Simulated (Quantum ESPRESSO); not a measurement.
# BaGaGeH (P3m1) in Quantum ESPRESSO: convergence with k mesh

Aim: find how far k mesh must go before the results for BaGaGeH settle, at PBEsol. This setting moves, with any that are tied to it; all else stays.

All numbers are computed with Quantum ESPRESSO 7.5; they aren't measurements. Logs are shortened: lines on timing, memory, paths and dates and some standing lists are left out, and cuts for length are marked.

### Step 1. Starting point

Symmetry: P3m1, No. 156, trigonal system. The conventional cell has a = 4.334 Å, b = 4.334 Å, c = 5.189 Å, α = 90.00°, β = 90.00°, γ = 120.00°. Around Ba (site symmetry 3m) lie 3 H at 2.59 Å. Ge (site symmetry 3m) is surrounded by 3 Ga at 2.56 Å. Ga (site symmetry 3m) has 1 H at 1.71 Å as nearest neighbours. H (site symmetry 3m) has 1 Ga at 1.71 Å as nearest neighbours.

### Step 2. With k mesh 1 × 1 × 1

The input, pw.in:

```
&CONTROL
  calculation = 'scf'
  prefix = 'pwscf'
  outdir = './tmp'
  pseudo_dir = './pseudo'
  tprnfor = .true.
  tstress = .true.
  disk_io = 'nowf'
/
&SYSTEM
  ibrav = 0
  nat = 4
  ntyp = 4
  ecutwfc = 124
  nbnd = 37
  occupations = 'smearing'
  smearing = 'mv'
  degauss = 0.00367493
/
&ELECTRONS
  conv_thr = 8d-10
  electron_maxstep = 120
  mixing_beta = 0.5
/
ATOMIC_SPECIES
Ba   137.3270 Ba.upf
Ge    72.6300 Ge.upf
Ga    69.7230 Ga.upf
H      1.0080 H.upf
CELL_PARAMETERS angstrom
   4.3344000000    0.0000000000    0.0000000000
  -2.1672000000    3.7537005102    0.0000000000
   0.0000000000    0.0000000000    5.1895000000
ATOMIC_POSITIONS crystal
Ba     0.0000000000    0.0000000000    0.0000000000
Ge     0.3333333333    0.6666666667    0.4437000000
Ga     0.6666666667    0.3333333333    0.5432000000
H      0.6666666667    0.3333333333    0.8730000000
K_POINTS automatic
1 1 1 0 0 0
```

Potentials or basis: PseudoDojo 0.4 SR PBEsol stringent.

On the command line:

```bash
OMP_NUM_THREADS=1 pw.x -in pw.in > pw.out
```

Wall time 11 s (1 thread of Arm Neoverse V1, shared host); peak memory 0.15 GiB.

What came out:

```yaml
Free_energy: -15126.4178 eV
Pressure: 10.3 GPa
Largest_force: 3.946 eV/Å
Band_gap_on_the_k_mesh: 0.66 eV, direct
```

### Step 3. With k mesh 2 × 2 × 1

pw.in, as its differences from that of step 2:

```diff
@@ -39,2 +39,2 @@
 K_POINTS automatic
-1 1 1 0 0 0
+2 2 1 0 0 0
```

Potentials or basis: PseudoDojo 0.4 SR PBEsol stringent.

On the command line:

```bash
OMP_NUM_THREADS=1 pw.x -in pw.in > pw.out
```

Wall time 17 s (1 thread of Arm Neoverse V1, shared host); peak memory 0.17 GiB.

What came out:

- Free energy: -15132.4900 eV
- Pressure: -2.0 GPa
- Largest force: 1.561 eV/Å
- Band gap on the k mesh: 0.91 eV, direct

### Step 4. With k mesh 2 × 2 × 2

pw.in, as its differences from that of step 3:

```diff
@@ -39,2 +39,2 @@
 K_POINTS automatic
-2 2 1 0 0 0
+2 2 2 0 0 0
```

On the command line:

```bash
OMP_NUM_THREADS=1 pw.x -in pw.in > pw.out
```

Wall time 33 s (1 thread of Arm Neoverse V1, shared host); peak memory 0.18 GiB.

Results:

- Free energy: -15132.9819 eV
- Pressure: -0.3 GPa
- Largest force: 0.815 eV/Å
- Band gap on the k mesh: 0.16 eV, direct

### Step 5. With k mesh 3 × 3 × 2

pw.in, as its differences from that of step 4:

```diff
@@ -39,2 +39,2 @@
 K_POINTS automatic
-2 2 2 0 0 0
+3 3 2 0 0 0
```

On the command line:

```bash
OMP_NUM_THREADS=1 pw.x -in pw.in > pw.out
```

It took 44 s on 1 thread of Arm Neoverse V1, shared host; peak memory 0.2 GiB.

Results (log left out):

* Free energy: -15133.9647 eV
* Pressure: -0.9 GPa
* Largest force: 0.147 eV/Å
* Band gap on the k mesh: 0.23 eV, direct

### Step 6. With k mesh 4 × 4 × 3

pw.in, as its differences from that of step 5:

```diff
@@ -39,2 +39,2 @@
 K_POINTS automatic
-3 3 2 0 0 0
+4 4 3 0 0 0
```

Potentials or basis: PseudoDojo 0.4 SR PBEsol stringent.

On the command line:

```bash
OMP_NUM_THREADS=1 pw.x -in pw.in > pw.out
```

Wall time 66 s (1 thread of Arm Neoverse V1, shared host); peak memory 0.22 GiB.

It converged, with:

| Item | Value |
| --- | --- |
| Free energy | -15134.2085 eV |
| Pressure | -1.1 GPa |
| Largest force | 0.116 eV/Å |
| Band gap on the k mesh | 0.66 eV, indirect (least direct gap 0.72 eV) |

### Step 7. With k mesh 5 × 5 × 4

pw.in, as its differences from that of step 6:

```diff
@@ -39,2 +39,2 @@
 K_POINTS automatic
-4 4 3 0 0 0
+5 5 4 0 0 0
```

On the command line:

```bash
OMP_NUM_THREADS=1 pw.x -in pw.in > pw.out
```

Run time: 2.1 min. Hardware: 1 thread of Arm Neoverse V1, shared host; peak memory 0.28 GiB.

The run converged. Its results:

- Free energy: -15134.2577 eV
- Pressure: -1.0 GPa
- Largest force: 0.102 eV/Å
- Band gap on the k mesh: 0.25 eV, direct

### Step 8. With k mesh 6 × 6 × 4

pw.in, as its differences from that of step 7:

```diff
@@ -39,2 +39,2 @@
 K_POINTS automatic
-5 5 4 0 0 0
+6 6 4 0 0 0
```

Potentials or basis: PseudoDojo 0.4 SR PBEsol stringent.

On the command line:

```bash
OMP_NUM_THREADS=1 pw.x -in pw.in > pw.out
```

pw.out:

```text
This program is part of the open-source Quantum ESPRESSO suite
     for quantum simulation of materials; please cite
         "P. Giannozzi et al., J. Phys.:Condens. Matter 21 395502 (2009);
         "P. Giannozzi et al., J. Phys.:Condens. Matter 29 465901 (2017);
         "P. Giannozzi et al., J. Chem. Phys. 152 154105 (2020);
     in publications or presentations arising from this work. More details at

     Message from routine setup:
     using ibrav=0 with symmetry is DISCOURAGED, use correct ibrav instead

     G-vector sticks info
     --------------------
     sticks:   dense  smooth     PW     G-vecs:    dense   smooth      PW
     Sum        2287    2287    649               106203   106203   15601

     Using Slab Decomposition

     bravais-lattice index     =            0
     lattice parameter (alat)  =       8.1908  a.u.
     unit-cell volume          =     569.7846 (a.u.)^3
     number of atoms/cell      =            4
     number of atomic types    =            4
     number of electrons       =        54.00
     number of Kohn-Sham states=           37
     kinetic-energy cutoff     =     124.0000  Ry
     charge density cutoff     =     496.0000  Ry
     scf convergence threshold =      8.0E-10
     mixing beta               =       0.5000
     number of iterations used =            8  plain     mixing
     Exchange-correlation= PBESOL
                           (   1   4  10   8   0   0   0)

     celldm(1)=   8.190829  celldm(2)=   0.000000  celldm(3)=   0.000000
     celldm(4)=   0.000000  celldm(5)=   0.000000  celldm(6)=   0.000000

     crystal axes: (cart. coord. in units of alat)
               a(1) = (   1.000000   0.000000   0.000000 )
               a(2) = (  -0.500000   0.866025   0.000000 )
               a(3) = (   0.000000   0.000000   1.197282 )

     reciprocal axes: (cart. coord. in units 2 pi/alat)
               b(1) = (  1.000000  0.577350 -0.000000 )
               b(2) = (  0.000000  1.154701  0.000000 )
               b(3) = (  0.000000 -0.000000  0.835225 )

     PseudoPot. # 1 for Ba read from file:
     Ba.upf
     Pseudo is Norm-conserving + core correction, Zval = 10.0
     Generated using ONCVPSP code by D. R. Hamann
     Using radial grid of 1936 points,  6 beta functions with:
                l(1) =   0
                l(2) =   0
                l(3) =   1
                l(4) =   1
                l(5) =   2
                l(6) =   2

     PseudoPot. # 2 for Ge read from file:
     Ge.upf
     Pseudo is Norm-conserving + core correction, Zval = 22.0
     Generated using ONCVPSP code by D. R. Hamann
     Using radial grid of 1560 points,  6 beta functions with:
                l(1) =   0
                l(2) =   0
                l(3) =   1
                l(4) =   1
                l(5) =   2
                l(6) =   2

     PseudoPot. # 3 for Ga read from file:
     Ga.upf
[... 23 lines left out ...]
     H                 1.00     1.00800     H ( 1.00)

      6 Sym. Ops. (no inversion) found

   Cartesian axes

     site n.     atom                  positions (alat units)
         1        Ba     tau(   1) = (   0.0000000   0.0000000   0.0000000  )
         2        Ge     tau(   2) = (  -0.0000000   0.5773503   0.5312341  )
         3        Ga     tau(   3) = (   0.5000000   0.2886751   0.6503637  )
         4        H      tau(   4) = (   0.5000000   0.2886751   1.0452274  )

     number of k points=    24  Marzari-Vanderbilt smearing, width (Ry)=  0.0037
                       cart. coord. in units 2pi/alat
        k(    1) = (   0.0000000   0.0000000   0.0000000), wk =   0.0138889
        k(    2) = (   0.0000000   0.0000000   0.2088062), wk =   0.0277778
        k(    3) = (   0.0000000   0.0000000  -0.4176125), wk =   0.0138889
        k(    4) = (   0.0000000   0.1924501   0.0000000), wk =   0.0833333
        k(    5) = (   0.0000000   0.1924501   0.2088062), wk =   0.0833333
        k(    6) = (   0.0000000   0.1924501  -0.4176125), wk =   0.0833333
[... 16 lines left out ...]
        k(   23) = (   0.0000000  -0.3849002   0.2088062), wk =   0.0833333
        k(   24) = (  -0.1666667  -0.4811252   0.2088062), wk =   0.1666667

     Dense  grid:   106203 G-vectors     FFT dimensions: (  60,  60,  72)

     Initial potential from superposition of free atoms

     starting charge      53.9815, renormalised to      54.0000
     Starting wfcs are   32 randomized atomic wfcs +    5 random wfcs

     Self-consistent Calculation

     iteration #  1     ecut=   124.00 Ry     beta= 0.50
     Davidson diagonalization with overlap
     ethr =  1.00E-02,  avg # of iterations =  5.2

     Threshold (ethr) on eigenvalues was too large:
     Diagonalizing with lowered threshold

     Davidson diagonalization with overlap
     ethr =  2.05E-04,  avg # of iterations =  1.6

     WARNING: integrated charge=    54.00000823, expected=    54.00000000
[... 67 lines left out ...]
     iteration #  9     ecut=   124.00 Ry     beta= 0.50
     Davidson diagonalization with overlap
     ethr =  4.14E-12,  avg # of iterations =  2.0

     End of self-consistent calculation

          k = 0.0000 0.0000 0.0000 ( 13301 PWs)   bands (ev):

  -152.8113-133.5532-100.1342-100.1342-100.0863 -84.4592 -84.4477 -84.4477
   -17.8485 -14.0706 -14.0706 -14.0107 -14.0107 -13.9973  -5.0595  -4.9917
    -4.9917  -4.9543  -4.9543  -3.2346  -2.8322  -2.8322  -0.2744   5.1520
     8.4602   9.0953   9.0953  10.0944  13.1116  13.1116  13.6741  13.8026
    13.8026  13.9595  13.9595  14.5350  15.9914
[... 75 lines left out ...]
  -152.8113-133.5532-100.1342-100.1342-100.0863 -84.4592 -84.4477 -84.4477
   -17.7980 -14.0717 -14.0682 -14.0114 -14.0109 -13.9954  -5.0503  -5.0072
    -4.9790  -4.9660  -4.9490  -3.5380  -3.1294  -2.9575   1.5491   3.1419
     6.3079   8.0241   8.7317  10.4788  12.2864  13.6023  13.8382  15.4173
    15.6367  16.5539  16.9392  17.6723  19.1983

          k = 0.0000-0.5774-0.4176 ( 13288 PWs)   bands (ev):

  -152.8113-133.5532-100.1342-100.1342-100.0863 -84.4592 -84.4477 -84.4477
   -17.7968 -14.0717 -14.0682 -14.0110 -14.0110 -13.9952  -5.0458  -5.0033
    -4.9818  -4.9641  -4.9497  -3.4995  -3.2005  -2.9431   1.3362   3.4536
     6.0783   7.7806   8.6336  11.2809  13.0533  13.4465  15.2637  15.5735
    15.6012  15.8179  16.3624  17.2181  17.8991
[... 83 lines left out ...]
  -152.8113-133.5532-100.1342-100.1342-100.0863 -84.4592 -84.4477 -84.4477
   -17.8102 -14.0714 -14.0688 -14.0112 -14.0109 -13.9958  -5.0507  -5.0058
    -4.9800  -4.9624  -4.9524  -3.4011  -3.1817  -2.9265   1.0611   3.6970
     6.6651   8.3060   9.1704  10.4231  11.7195  12.8642  13.5150  14.7961
    14.8793  16.4534  17.5103  17.7521  18.4754

          k =-0.1667-0.4811 0.2088 ( 13282 PWs)   bands (ev):

  -152.8113-133.5532-100.1342-100.1342-100.0863 -84.4592 -84.4477 -84.4477
   -17.7980 -14.0711 -14.0688 -14.0115 -14.0109 -13.9954  -5.0486  -5.0062
    -4.9815  -4.9640  -4.9513  -3.4569  -3.1284  -3.0590   1.5543   3.2156
     6.4635   7.2954   8.9736  11.4501  12.2178  13.0373  14.1977  14.5003
    15.7131  16.5681  16.8648  17.5461  18.7601

     the Fermi energy is     9.7636 ev

     WARNING: integrated charge=    54.00002096, expected=    54.00000000

!    total energy              =   -1112.34889729 Ry
     estimated scf accuracy    <          1.4E-10 Ry
     smearing contrib. (-TS)   =       0.00000006 Ry
     internal energy E=F+TS    =   -1112.34889735 Ry

     The total energy is F=E-TS. E is the sum of the following terms:
     one-electron contribution =   -1073.93479258 Ry
     hartree contribution      =     533.57730222 Ry
     xc contribution           =    -119.28781790 Ry
     ewald contribution        =    -452.70358910 Ry

     convergence has been achieved in   9 iterations

     Forces acting on atoms (cartesian axes, Ry/au):

     atom    1 type  1   force =     0.00000000    0.00000000   -0.00241452
     atom    2 type  2   force =     0.00000000    0.00000000    0.00058541
     atom    3 type  3   force =     0.00000000    0.00000000   -0.00289804
     atom    4 type  4   force =     0.00000000   -0.00000000    0.00472715

     Total force =     0.006076     Total SCF correction =     0.000074

     Computing stress (Cartesian axis) and pressure

          total   stress  (Ry/bohr**3)                   (kbar)     P=      -10.42
  -0.00006767  -0.00000000   0.00000000           -9.96       -0.00        0.00
  -0.00000000  -0.00006767   0.00000000           -0.00       -9.96        0.00
   0.00000000   0.00000000  -0.00007720            0.00        0.00      -11.36

=------------------------------------------------------------------------------=
   JOB DONE.
=------------------------------------------------------------------------------=
```

Run time: 3 min. Hardware: 1 thread of Arm Neoverse V1, shared host; peak memory 0.33 GiB.

Results:

- Free energy: -15134.2777 eV
- Pressure: -1.0 GPa
- Largest force: 0.122 eV/Å
- Band gap on the k mesh: 0.25 eV, direct

### Step 9. Summary

```tsv
k mesh	energy less the tightest run, at zero smearing (meV/atom)	pressure (GPa)	largest force (eV/Å)	gap on the mesh (eV)	SCF cycles	CPU time (s)	peak memory (GiB)
1 × 1 × 1	1964.98	10.25	3.946	0.664	10	11	0.15
2 × 2 × 1	446.93	-1.97	1.561	0.912	9	17	0.17
2 × 2 × 2	323.97	-0.26	0.815	0.164	10	33	0.18
3 × 3 × 2	78.25	-0.90	0.147	0.232	9	44	0.2
4 × 4 × 3	17.30	-1.06	0.116	0.660	9	66	0.22
5 × 5 × 4	5.00	-1.05	0.102	0.248	9	130	0.28
6 × 6 × 4	0.00	-1.04	0.122	0.250	9	180	0.33
```

Against the tightest run, the pressure stays within 0.1 GPa from 4 × 4 × 3 on; the gap on the mesh stays within 0.01 eV from 5 × 5 × 4 on. Not settled before the last step: the energy (to 1 meV/atom), the largest force (to 0.005 eV/Å). Meshes of other sizes hit other points, so gaps and Fermi surfaces needn't settle smoothly. The tightest run that finished is the yardstick and may itself not be fully converged.

Caveats: this smearing can shift energies of a crystal with a gap; spin-orbit coupling is left out, which moves the levels of the heavy elements.
